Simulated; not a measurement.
Two inputs for NaGaH8N2F6

This input was run with an electronic-structure code:

```yaml
crystal:
  lattice:
    - [0.0, 4.285644, 4.285644]
    - [4.285644, 0.0, 4.285644]
    - [4.285644, 4.285644, 0.0]
  atoms:
    - { symbol: Na, position: [0.5, 0.5, 0.5] }
    - { symbol: Ga, position: [0.0, 0.0, 0.0] }
    - { symbol: H, position: [0.1806576667, 0.1806576667, 0.458027] }
    - { symbol: H, position: [0.1806576667, 0.458027, 0.1806576667] }
    - { symbol: H, position: [0.458027, 0.1806576667, 0.1806576667] }
    - { symbol: H, position: [0.1806576667, 0.1806576667, 0.1806576667] }
    - { symbol: H, position: [0.8193423333, 0.8193423333, 0.8193423333] }
    - { symbol: H, position: [0.541973, 0.8193423333, 0.8193423333] }
    - { symbol: H, position: [0.8193423333, 0.541973, 0.8193423333] }
    - { symbol: H, position: [0.8193423333, 0.8193423333, 0.541973] }
    - { symbol: "N", position: [0.25, 0.25, 0.25] }
    - { symbol: "N", position: [0.75, 0.75, 0.75] }
    - { symbol: F, position: [0.775253, 0.224747, 0.775253] }
    - { symbol: F, position: [0.224747, 0.775253, 0.775253] }
    - { symbol: F, position: [0.775253, 0.775253, 0.224747] }
    - { symbol: F, position: [0.224747, 0.224747, 0.775253] }
    - { symbol: F, position: [0.775253, 0.224747, 0.224747] }
    - { symbol: F, position: [0.224747, 0.775253, 0.224747] }
kpoints:
  mp_grid: { grid: [2, 2, 2] }
scf:
  occupations: { method: fermi_dirac, width: 0.02 }
hamiltonian:
  xc: pbe
  pseudopotentials: { kind: paw }
output:
  forces: true
  stress: true
  populations: true
  efg:
    quadrupole_moments_barn: { Na: 0.104, Ga: 0.107, H: 0.00285783, "N": 0.02044 }
    contact_densities: true
```

It converged. Of its output the block on the nuclei alone is shown, without the SCF iterations, energies, forces and stress (one atom of each set):

```
--- PAW observables at the nuclei: V_zz in 10²¹ V/m², potentials from the cell's mean, atoms counted from 1 ---
  atom   1  Na V_zz =    -0.000000   η = 0.0000   by run symmetry: forbidden   C_q = -0.0000 MHz
            electrostatic potential = -975.977140 V   contact ρ = 5903.798884 e/Å³
  atom   2  Ga V_zz =    -0.000000   η = 0.0000   by run symmetry: forbidden   C_q = -0.0000 MHz
            electrostatic potential = -4125.561673 V   contact ρ = 187373.525944 e/Å³
  atom   3  H  V_zz =    +3.101704   η = 0.0000   by run symmetry: allowed   C_q = +0.2143 MHz
            electrostatic potential = -34.913535 V   contact ρ = 3.012416 e/Å³
  atom  11  N  V_zz =    +0.000000   η = 0.0000   by run symmetry: forbidden   C_q = +0.0000 MHz
            electrostatic potential = -506.884516 V   contact ρ = 1410.773450 e/Å³
  atom  13  F  V_zz =    +8.940857   η = 0.0000   by run symmetry: allowed
            electrostatic potential = -734.341625 V   contact ρ = 3127.396971 e/Å³
```

Q: Can these gradients be trusted, and how do they compare with a run on standard settings?

A: They agree with the standard run. Against the standard input the change is `kpoints.mp_grid.grid`: [4, 4, 4] → [2, 2, 2]. A site carries the number of its first atom; V_zz in 10²¹ V/m².

| site | atom | V_zz standard | η standard | V_zz here | η here |
| --- | --- | --- | --- | --- | --- |
| H | 3 | 3.10 | 0.00 | 3.10 | 0.00 |
| F | 13 | 8.93 | 0.00 | 8.94 | 0.00 |

No V_zz moves by more than 0.01. Sites without a gradient aren't listed. SCF iterations: 7 and 7. In the changed run the k-mesh is coarser than the standard one, yet the gradients stay close to the reference.

On the reference run: The lattice is static: at room temperature ammonium may turn and average the couplings of its hydrogen.

Of two timed runs behind this (inputs of 18 atoms), the shorter took 3.6 s of wall time and the longer 6.3 s, on one thread of AMD EPYC 7R13 (Zen 3). Launch command: `dft run input.yaml --threads 1 --pin off --max-ram 2560MiB --backend cpu --events-out ev --progress --plain --runs-dir out`. The hosts were shared, and the program was a development build.
